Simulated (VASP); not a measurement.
# Te2Pd (Merenskyite) (P-3m1) in VASP: notebook

Aim: see how the results for Te2Pd (Merenskyite) move with the level of theory and the settings. Levels: PBE, optB86b-vdW, rev-vdW-DF2. Tasks: relaxation of cell and atoms, relaxation of shape and atoms at fixed volume.

Program: VASP 6.6.1. These are calculated values, not measurements. Logs are shortened: lines on timing, memory, paths and dates and some standing lists are left out, and cuts for length are marked.

### Step 1. The crystal as given

The structure is trigonal, space group P-3m1 (No. 164). Conventional cell: a = 4.037 Å, b = 4.037 Å, c = 5.126 Å, α = 90.00°, β = 90.00°, γ = 120.00°. Around Te (site symmetry 3m) lie 3 Pd at 2.66 Å. Pd (site symmetry -3m) has 6 Te at 2.66 Å as nearest neighbours.

### Step 2. Relaxation of cell and atoms, PBE, target pressure 7.95 GPa, at which the enthalpy is minimised

Contents of INCAR:

```
ALGO = Normal ; EDIFF = 1E-6
EDIFFG = -0.01 ; ENCUT = 600
GGA = PE ; IBRION = 2
ISIF = 3 ; ISMEAR = 1
LASPH = T ; LCHARG = F
LREAL = F ; LWAVE = F
NELM = 80 ; NSW = 90
PREC = Accurate ; PSTRESS = 79.5
SIGMA = 0.1
```

Contents of KPOINTS:

```
k-points
0
Gamma
  12 12 7
```

Contents of POSCAR:

```
Te2Pd
1.0
    4.0365000000      0.0000000000      0.0000000000
   -2.0182500000      3.4957115424      0.0000000000
    0.0000000000      0.0000000000      5.1262000000
Te Pd
2 1
Direct
    0.3333333333      0.6666666667      0.2500000000
    0.6666666667      0.3333333333      0.7500000000
    0.0000000000      0.0000000000      0.0000000000
```

Potentials or basis: VASP PAW PBE potentials, release 64 (Te, Pd).

Started as:

```
> cat potpaw_PBE.64/Te/POTCAR potpaw_PBE.64/Pd/POTCAR > POTCAR
> mpirun -np 1 vasp_std > vasp.out
```

OUTCAR:

```text
EDIFF = 1E-6
   EDIFFG = -0.01
   ENCUT = 600
   GGA = PE
   IBRION = 2
   ISIF = 3
   ISMEAR = 1
   LASPH = T
   LREAL = F
   NELM = 80
   NSW = 90
   PREC = Accurate
   PSTRESS = 79.5

 ion  position               nearest neighbor table
   1  0.333  0.667  0.250-   3 2.66   3 2.66   3 2.66   2 3.46   2 3.46   2 3.46   2 3.46   2 3.46
                             2 3.46
   2  0.667  0.333  0.750-   3 2.66   3 2.66   3 2.66   1 3.46   1 3.46   1 3.46   1 3.46   1 3.46
                             1 3.46
   3  0.000  0.000  0.000-   1 2.66   2 2.66   2 2.66   1 2.66   2 2.66   1 2.66

  LATTYP: Found a hexagonal cell.
 ALAT       =     4.0365000000
 C/A-ratio  =     1.2699616004

  Lattice vectors:

 A1 = (   4.0365000000,   0.0000000000,   0.0000000000)
 A2 = (  -2.0182500000,   3.4957115424,   0.0000000000)
 A3 = (   0.0000000000,   0.0000000000,   5.1262000000)

Analysis of symmetry for initial positions (statically):
=====================================================================
 Subroutine PRICEL returns:
 Original cell was already a primitive cell.

 Routine SETGRP: Setting up the symmetry group for a
 hexagonal supercell.

 Subroutine GETGRP returns: Found 12 space group operations
 (whereof 12 operations were pure point group operations)
 out of a pool of 24 trial point group operations.

The static configuration has the point symmetry D_3d.

Analysis of symmetry for dynamics (positions and initial velocities):
=====================================================================
 Subroutine PRICEL returns:
 Original cell was already a primitive cell.

 Routine SETGRP: Setting up the symmetry group for a
 hexagonal supercell.

 Subroutine GETGRP returns: Found 12 space group operations
 (whereof 12 operations were pure point group operations)
 out of a pool of 24 trial point group operations.

The dynamic configuration has the point symmetry D_3d.

 Subroutine INISYM returns: Found 12 space group operations
 (whereof 12 operations are pure point group operations),
 and found     1 'primitive' translations

----------------------------------------------------------------------------------------

                                     Primitive cell

  volume of cell :      72.3329

  direct lattice vectors                    reciprocal lattice vectors
     4.036500000  0.000000000  0.000000000     0.247739378  0.143032397  0.000000000
[... 108 lines left out ...]
     AMIX_MAG =   1.60;   BMIX_MAG =  1.00
  volume/ion in A,a.u.               =      24.11       162.71
  Fermi-wavevector in a.u.,A,eV,Ry     =   1.100957  2.080507 16.491708  1.212106
  Thomas-Fermi vector in A             =   2.237377
   LORBIT       =      0    0 simple, 1 ext, 2 COOP (PROOUT), +10 PAW based schemes
   GGA     = PE    functional components
   LHFCALC =     F    Hartree Fock is set to
   AEXX    =    0.0000 exact exchange contribution
   IVDW    =     0    specifies the selected vdW correction
   LEPSILON=     F    determine dielectric tensor
   LRPA    =     F    only Hartree local field effects (RPA)
 conjugate gradient relaxation of ions
 non-spin polarized calculation
 Methfessel and Paxton  Order N= 1 SIGMA  =   0.10
  energy-cutoff  :      600.00
  volume of cell :       72.33
 maximum number of plane-waves:      2434
   NGX = 17   NGY = 17   NGZ = 21

--------------------------------------- Ionic step        1  -------------------------------------------

 number of electron      22.0000001 magnetization

 Free energy of the ion-electron system (eV)
  ---------------------------------------------------
  ext. energy  EPLUGINS =         0.00000000
  ---------------------------------------------------
  free energy    TOTEN  =       -12.37255469 eV

  energy without entropy =      -12.37217505  energy(sigma->0) =      -12.37242815

------------------------ aborting loop because EDIFF is reached ----------------------------------------

  FORCE on cell =-STRESS in cart. coord.  units (eV):
  Direction    XX          YY          ZZ          XY          YZ          ZX
  --------------------------------------------------------------------------------------
  -------------------------------------------------------------------------------------
  Total        3.2244952      3.2244952      2.6422640      0.0000000      0.0000000      0.0000000
  in kB       71.4226935     71.4226935     58.5262496      0.0000000      0.0000000      0.0000000
  external PRESSURE =     -12.3761211 kB  Pullay stress =      79.5000000 kB
[... 260 lines left out ...]
--------------------------------------- Ionic step        8  -------------------------------------------

 number of electron      21.9999999 magnetization

 Free energy of the ion-electron system (eV)
  ---------------------------------------------------
  ext. energy  EPLUGINS =         0.00000000
  ---------------------------------------------------
  free energy    TOTEN  =       -12.33642761 eV

  energy without entropy =      -12.33512062  energy(sigma->0) =      -12.33599195

 E-fermi :   9.2269     XC(G=0): -10.8421

 val. band max:        9.2268324091   @ k =   0.3333   0.1667   0.0000
 cond. band min:       9.2474303941   @ k =  -0.2500  -0.4167   0.1429
 fundamental gap:      0.0205979851
 Fermi energy:         9.2269056134

 k-point     1 :       0.0000    0.0000    0.0000
  band No.  band energies     occupation
      1      -4.7961      2.00000
      2      -0.8043      2.00000
      3       2.8079      2.00000
      4       4.0178      2.00000
      5       4.0178      2.00000
      6       5.7312      2.00000
      7       5.7312      2.00000
      8       6.7904      2.00000
      9       9.1760      1.74994
     10       9.1760      1.74994
     11       9.6057     -0.00000
     12       9.6057     -0.00000
     13      11.0770     -0.00000
     14      12.3615      0.00000
[... 401 lines left out ...]
      2      -1.2966      2.00000
      3       3.2223      2.00000
      4       4.0986      2.00000
      5       4.5725      2.00000
      6       5.2982      2.00000
      7       5.6665      2.00000
      8       6.4497      2.00000
      9       7.3412      2.00000
     10       8.4462      2.00000
     11       9.7790     -0.00000
     12       9.9570     -0.00000
     13      10.7946     -0.00000
     14      13.5675      0.00000
     15      14.3991      0.00000

 [... further k-points ...]

------------------------ aborting loop because EDIFF is reached ----------------------------------------

  FORCE on cell =-STRESS in cart. coord.  units (eV):
  Direction    XX          YY          ZZ          XY          YZ          ZX
  --------------------------------------------------------------------------------------
  -------------------------------------------------------------------------------------
  Total        3.4036165      3.4036165      3.3762217      0.0000000      0.0000000     -0.0000000
  in kB       79.9119115     79.9119115     79.2687207      0.0000000      0.0000000     -0.0000000
  external PRESSURE =       0.1975145 kB  Pullay stress =      79.5000000 kB
[... 22 lines left out ...]
  energy  without entropy=      -12.3351206193  energy(sigma->0) =      -12.33599195

  enthalpy is  TOTEN    =        -8.9503552813 eV   P V=        3.3860723274

 reached required accuracy - stopping structural energy minimisation
```

OSZICAR:

```text
N       E                     dE             d eps       ncg     rms          rms(c)
DAV:   1     0.120951255141E+03    0.12095E+03   -0.10187E+04  3360   0.141E+03
DAV:   2    -0.766559155757E+01   -0.12862E+03   -0.12591E+03  4137   0.242E+02
DAV:   3    -0.125415792865E+02   -0.48760E+01   -0.48034E+01  4053   0.494E+01
[... 73 lines left out ...]
       N       E                     dE             d eps       ncg     rms          rms(c)
DAV:   1    -0.123364496827E+02   -0.12661E-02   -0.68299E-04  3402   0.228E-01    0.348E-02
DAV:   2    -0.123364382659E+02    0.11417E-04   -0.20913E-04  3451   0.170E-01    0.269E-02
DAV:   3    -0.123364285611E+02    0.97049E-05   -0.31156E-05  3731   0.710E-02    0.598E-03
DAV:   4    -0.123364276087E+02    0.95238E-06   -0.38042E-06  3551   0.116E-02
   8 F= -.89503553E+01 E0= -.89499196E+01  d E =-.264158E-03
```

Run time: 3.4 min. Hardware: 1 thread of Intel Xeon 6975P-C (Granite Rapids), shared host; peak memory 0.34 GiB.

Results:

```yaml
Free_energy: -12.3364 eV
Relaxed_volume: 22.75 Å³/atom
Relaxed_cell: a = 3.999 Å, b = 3.999 Å, c = 4.926 Å, α = 90.00°, β = 90.00°, γ = 120.00°
Space_group_after_relaxing_to_0.05_Å: P-3m1 (No. 164)
Energy_change_on_relaxing_the_enthalpy_is_what_falls: +12.0 meV/atom
Ionic_steps: 8
Pressure_after_relaxing: 8.0 GPa
Largest_force_after_relaxing: 0.007 eV/Å
Band_gap_on_the_k_mesh: none (metal or under the smearing width)
```

Forces in eV/Å, atoms in the order of the input:
```
Te   0.000  0.000  0.007
Te   0.000  0.000 -0.007
Pd   0.000  0.000  0.000
```

Step by step:
| step | energy change (eV) | largest force (eV/Å) | pressure (GPa) | volume (Å³) |
| --- | --- | --- | --- | --- |
| 1 | 0.0000 | 0.9497 | 6.71 | 72.33 |
| 2 | 0.0056 | 0.7393 | 7.72 | 70.40 |
| 3 | 0.1060 | 0.2580 | 10.50 | 67.08 |
| 4 | -0.0062 | 0.6352 | 3.78 | 70.28 |
| 5 | 0.0463 | 0.0375 | 8.12 | 68.04 |
| 6 | 0.0472 | 0.0317 | 8.16 | 68.02 |
| 7 | 0.0374 | 0.0027 | 8.01 | 68.21 |
| 8 | 0.0361 | 0.0067 | 7.97 | 68.24 |

Final structure:
```
CELL_PARAMETERS angstrom
3.99934 0.00000 0.00000
-1.99967 3.46353 0.00000
0.00000 0.00000 4.92644
ATOMIC_POSITIONS crystal
Te 0.33333 0.66667 0.27723
Te 0.66667 0.33333 0.72277
Pd 0.00000 0.00000 0.00000
```

Levels at points of the mesh, in eV from the Fermi level:
```csv
k point,band 8,band 9,band 10,band 11,band 12,band 13,band 14,band 15
"(0.00, 0.00, 0.00)",-2.44,-0.05,-0.05,0.38,0.38,1.85,3.13,5.43
"(0.50, 0.00, 0.00)",-3.25,-3.16,-2.72,-2.38,-0.07,2.70,3.97,6.10
```

Caveat: the cell is relaxed towards a set pressure, so the enthalpy falls and the energy may rise. Spin-orbit coupling is left out, which matters for the levels of Te.

### Step 3. Relaxation of cell and atoms, PBE, target pressure 7.95 GPa, at which the enthalpy is minimised

This run uses another cell than the first one, of 22.75 Å³/atom, 0.943 times its volume.

INCAR: that of step 2 with these lines changed.

```diff
@@ -1,3 +1,3 @@
-ALGO = Normal ; EDIFF = 1E-6
-EDIFFG = -0.01 ; ENCUT = 600
+ALGO = Normal ; EDIFF = 1E-7
+EDIFFG = -0.005 ; ENCUT = 600
 GGA = PE ; IBRION = 2
```

KPOINTS is that of step 2.

Contents of POSCAR:

```
Te2Pd                                   
1.0
    3.9993372743     -0.0000000000      0.0000000000
   -1.9996686371      3.4635276778      0.0000000000
    0.0000000000      0.0000000000      4.9264376528
  Te              Pd            
     2     1
Direct
     0.3333333332999970    0.6666666667000030    0.2772291195606771
     0.6666666667000030    0.3333333332999970    0.7227708804393228
     0.0000000000000000    0.0000000000000000    0.0000000000000000
```

Potentials or basis: VASP PAW PBE potentials, release 64 (Te, Pd).

Started as:

```
> cat potpaw_PBE.64/Te/POTCAR potpaw_PBE.64/Pd/POTCAR > POTCAR
> mpirun -np 1 vasp_std > vasp.out
```

It took 73 s on 1 thread of Intel Xeon 6975P-C (Granite Rapids), shared host; peak memory 0.31 GiB.

Results (log left out):

```
Free energy                                            : -12.3343 eV
Relaxed volume                                         : 22.74 Å³/atom
Relaxed cell                                           : a = 4.000 Å, b = 4.000 Å, c = 4.923 Å, α = 90.00°, β = 90.00°, γ = 120.00°
Space group after relaxing (to 0.05 Å)                 : P-3m1 (No. 164)
Energy change on relaxing (the enthalpy is what falls) : +0.5 meV/atom
Ionic steps                                            : 3
Pressure after relaxing                                : 8.0 GPa
Band gap on the k mesh                                 : none (metal or under the smearing width)
```

Step by step:
```
step  energy change (eV)  largest force (eV/Å)  pressure (GPa)  volume (Å³)
   1              0.0000                0.0066            7.94        68.24
   2              0.0008                0.0038            7.95        68.22
   3              0.0015                0.0015            7.96        68.21
```

Final structure:
```cif
data_structure
_symmetry_space_group_name_H-M 'P 1'
_symmetry_Int_Tables_number 1
_cell_length_a 3.9999
_cell_length_b 3.9999
_cell_length_c 4.9227
_cell_angle_alpha 90.000
_cell_angle_beta 90.000
_cell_angle_gamma 120.000
_cell_volume 68.21
loop_
_atom_site_label
_atom_site_type_symbol
_atom_site_fract_x
_atom_site_fract_y
_atom_site_fract_z
_atom_site_occupancy
Te1 Te 0.33333 0.66667 0.27734 1
Te2 Te 0.66667 0.33333 0.72266 1
Pd1 Pd 0.00000 0.00000 0.00000 1
```

Levels at points of the mesh, in eV from the Fermi level:
| k point | band 8 | band 9 | band 10 | band 11 | band 12 | band 13 | band 14 | band 15 |
| --- | --- | --- | --- | --- | --- | --- | --- | --- |
| (0.00, 0.00, 0.00) | -2.43 | -0.05 | -0.05 | 0.37 | 0.37 | 1.85 | 3.14 | 5.43 |
| (0.50, 0.00, 0.00) | -3.25 | -3.16 | -2.72 | -2.38 | -0.07 | 2.70 | 3.97 | 6.08 |

Caveat: the cell is relaxed towards a set pressure, so the enthalpy falls and the energy may rise. Spin-orbit coupling is left out, which matters for the levels of Te.

[end of part 1 of 2]
